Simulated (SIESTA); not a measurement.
## ZrO2 under changes of volume

One of the cells (14.917 Å³/atom); the others are scaled copies at fixed shape and fractional positions:

```
Zr O
1.0
     5.42060    0.00000    0.00000
    -1.93807    5.06841    0.00000
    -1.70992   -2.48582    4.88659
Zr O
3 6
Cartesian
  2.7103 0.0000 0.0000
  1.2618 2.8994 2.4417
  0.5109 -0.3168 2.4449
  -0.2266 3.6168 1.1261
  4.1879 -0.5494 1.3953
  0.0888 1.3992 3.4798
  -2.4152 3.1320 3.4912
  1.6838 1.1833 1.4068
  1.9992 -1.0342 3.7605
```

The cell comes from a database or a generator and needn't be the stable form of this composition.

```yaml
Program: SIESTA 5.4.2
Functional: LDA
Potentials_or_basis: PseudoDojo 0.4 standard (LDA files)
Basis: DZP (energy shift 0.003 Ry; two zetas on semicore shells)
Grid_cutoff: 800 Ry
Energy_shift: 0.003 Ry
k_mesh: 4 × 4 × 4
Occupations: fermi-dirac, width 0.05 eV
Spin: no spin polarisation
```

| volume (Å³/atom) | energy over the lowest point (meV/atom) | pressure (GPa) | gap on the mesh (eV) | largest force (eV/Å) |
| --- | --- | --- | --- | --- |
| 14.022 | 29.44 | 12.1 | 3.97 | 1.069 |
| 14.320 | 11.49 | 7.3 | 3.90 | 0.718 |
| 14.619 | 1.95 | 3.0 | 3.83 | 0.394 |
| 14.917 | 0.00 | -0.8 | 3.76 | 0.114 |
| 15.215 | 4.91 | -4.4 | 3.69 | 0.183 |
| 15.514 | ? | ? | ? | ? |
| 15.812 | 32.61 | -10.3 | 3.56 | 0.677 |

Q: What does the run at 15.514 Å³/atom give?

A: Energy over the lowest point 15.99 meV/atom; pressure -7.5 GPa; gap on the mesh 3.63 eV; largest force 0.439 eV/Å.

Worked out: A Birch-Murnaghan fit of order 3 (a polynomial in V^(-2/3)) to the other rows has its minimum at 14.85 Å³/atom with B0 = V·E''(V) = 187 GPa and B' = 4.2 at fixed shape and positions, which overstates the stiffness. It gives 16.00 meV/atom at 15.514 Å³/atom, against the run's 15.99, and -dE/dV = -7.5 GPa, against -7.5. A straight line through the other rows of the gap, of slope -3.43 eV per unit of ln V, gives 3.62 eV, against the run's 3.63.

Energies are extrapolated to zero smearing.

Caveats: the basis of atomic orbitals isn't converged, which shifts pressures, moduli and gaps; forces of over 1 eV/Å show positions far from the minimum, so gaps and moduli don't describe the material at rest (some runs).

A mesh can miss the band edges. Spin-orbit coupling on Zr is left out.

Timing: 7 timed runs behind this (LDA single point; inputs of 9 atoms) needed 5.6 to 9.1 min of wall time each (median 7.2 min), on one thread of Intel Xeon at 2.5 GHz (Skylake/Cascade Lake). Launch command of the longest: `siesta ZrO2.fdf > ZrO2.out 2>&1`. The hosts were shared with other jobs, which can slow a run.
